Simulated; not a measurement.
Ba₄Ta₂O₉: which input changes reach the field gradients?

Cell: an entry of the Crystallography Open Database (COD), taken as it stands.

```
CELL_PARAMETERS angstrom
6.18852 0.00000 0.00000
-3.09426 5.35942 0.00000
0.00000 0.00000 16.12770
ATOMIC_POSITIONS crystal
Ba 0.00000 0.00000 0.25000
Ba 0.00000 0.00000 0.75000
Ba 0.33333 0.66667 0.11930
Ba 0.66667 0.33333 0.61930
Ba 0.66667 0.33333 0.88070
Ba 0.33333 0.66667 0.38070
Ba 0.00000 0.00000 0.00000
Ba 0.00000 0.00000 0.50000
Ta 0.33333 0.66667 0.84260
Ta 0.66667 0.33333 0.34260
Ta 0.66667 0.33333 0.15740
Ta 0.33333 0.66667 0.65740
O 0.54330 0.04590 0.25000
O 0.49740 0.54330 0.75000
O 0.95410 0.49740 0.25000
O 0.45670 0.95410 0.75000
O 0.50260 0.45670 0.25000
O 0.04590 0.50260 0.75000
O 0.78310 0.63890 0.10452
O 0.14420 0.78310 0.60452
O 0.36110 0.14420 0.10452
O 0.21690 0.36110 0.60452
O 0.85580 0.21690 0.10452
O 0.63890 0.85580 0.60452
O 0.21690 0.36110 0.89548
O 0.85580 0.21690 0.39548
O 0.63890 0.85580 0.89548
O 0.78310 0.63890 0.39548
O 0.14420 0.78310 0.89548
O 0.36110 0.14420 0.39548
```

Atoms are numbered from 1 in the order listed; like atoms form one site, named after its first atom.

Reference run. Computed with an electronic-structure code: DFT, PBE, plane waves and PAW, scalar-relativistic, 420 eV cutoff, Γ-centred 4×4×2 k-points, Fermi–Dirac smearing 0.02 eV.

It gives V_zz (10²¹ V/m²) Ba7 -16.89 (η 0.00), Ta 15.34 (η 0.00), O19 -2.57 (η 0.44), among others. Each of these runs changes the input as listed (caps on SCF iterations aside):

A. hamiltonian.pseudopotentials: {kind: paw} → {kind: paw, source: dft}; kpoints.mp_grid.grid: [4, 4, 2] → [6, 6, 3]; basis.ecutwfc: not typed → 200 eV
B. basis.ecutwfc: not typed → 250 eV; scf.mixing.preconditioner: not typed → ldos

(1) Which of these changes matter for the gradients?

## Answers

(1) 

| run | Ba7 V_zz (η) | Ta V_zz (η) | O19 V_zz (η) | largest change of a gradient tensor, all atoms | note |
| --- | --- | --- | --- | --- | --- |
| A | -12.74 (0.00) | 8.80 (0.00) | -0.87 (0.37) | 6.54 | converged; another set of PAW files; cutoff below the recommended one |
| B | -16.87 (0.00) | 15.22 (0.00) | -2.27 (0.43) | 0.41 | converged; cutoff below the recommended one |

Run A moves them most, on Ta (V_zz from 15.34 to 8.80); against its own size the tensor moves most on O13 among sites above 0.3 (by 1.73, V_zz from -2.51 to 0.96).

Run A changes hamiltonian.pseudopotentials, kpoints.mp_grid.grid, basis.ecutwfc together, so the table can't tell their shares apart.

In run B the shift comes from basis.ecutwfc: the other keys steer the path to self-consistency or leave the density as it is.

On the reference run: The largest force is 1.7 eV/Å, so the atoms aren't at the calculated equilibrium and relaxing them would move these values. Without spin–orbit coupling the gradients at and beside Ta can be off by some per cent, at some sites by more. With these PAW files V_zz is typically within 2 to 3 % of all-electron values, but misses above 10 % occur on Ta.

Timing: 3 timed runs behind this (inputs of 30 atoms) needed 35 to 60 s of wall time each, on one thread of Intel Xeon Platinum 8259CL (Skylake/Cascade Lake). Launch command: `dft run input.yaml --threads 1 --pin off --max-ram 3072MiB --backend cpu --events-out ev --progress --plain --runs-dir out`. The hosts were shared, so the times are rough. The program was a development build.
